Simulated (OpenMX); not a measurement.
SnS2 (Berndtite-2T) under changes of volume

One of the cells (22.432 Å³/atom); the others are scaled copies at fixed shape and fractional positions:

```
Sn S
1.0
     3.63900    0.00000    0.00000
    -1.81950    3.15147    0.00000
     0.00000    0.00000    5.86800
Sn S
1 2
Direct
  0.00000 0.00000 0.00000
  0.66667 0.33333 0.75000
  0.33333 0.66667 0.25000
```

```yaml
Program: OpenMX 3.8.5
Functional: PBE
Potentials_or_basis: OpenMX 2013 PBE set, Sn7.0-s3p2d2f1, S7.0-s3p2d2f1, fixed grid of 42 × 42 × 80 points
k_mesh: 9 × 9 × 5
Occupations: fermi-dirac, width 0.05 eV
Spin: no spin polarisation
```

```csv
volume (Å³/atom),energy over the lowest point (meV/atom),gap on the mesh (eV),largest force (eV/Å)
21.086,93.68,none,1.264
21.535,63.31,none,0.996
21.983,39.58,none,0.752
22.432,?,?,?
22.880,11.24,none,0.328
23.329,3.73,0.26,0.136
23.778,0.00,0.50,0.042
```

Task: What does the run at 22.432 Å³/atom give?

Result: Energy over the lowest point 22.61 meV/atom; gap on the mesh none; largest force 0.531 eV/Å.

Worked out: A Birch-Murnaghan fit of order 3 (a polynomial in V^(-2/3)) to the other rows has its minimum at 24.13 Å³/atom, just outside them, with B0 = V·E''(V) = 48 GPa (rough, since the energies scatter) at fixed shape and positions, which overstates the stiffness. It gives 22.84 meV/atom at 22.432 Å³/atom, against the run's 22.61.

Energies are extrapolated to zero smearing.

Caveats: this functional lacks dispersion, which binds the layers, so the pressure and a relaxed spacing across them are unreliable; the basis of atomic orbitals isn't converged, which shifts pressures, moduli and gaps; spin-orbit coupling is left out, which moves the levels of the heavy elements (some runs); an odd mesh through Γ misses points on the zone boundary, where band edges often lie (some runs); forces of over 1 eV/Å show positions far from the minimum, so gaps and moduli don't describe the material at rest (some runs).

A gap of «none» marks a metal or a gap under the smearing width.

Time and hardware: 7 timed runs behind this (PBE single point; inputs of 3 atoms) needed 5.1 to 7 min of wall time each (median 6 min), on one thread of Arm Neoverse N1. Launch command: `openmx SnS2.dat -nt 1 > SnS2.std`. The hosts were shared with other jobs, which can slow a run.
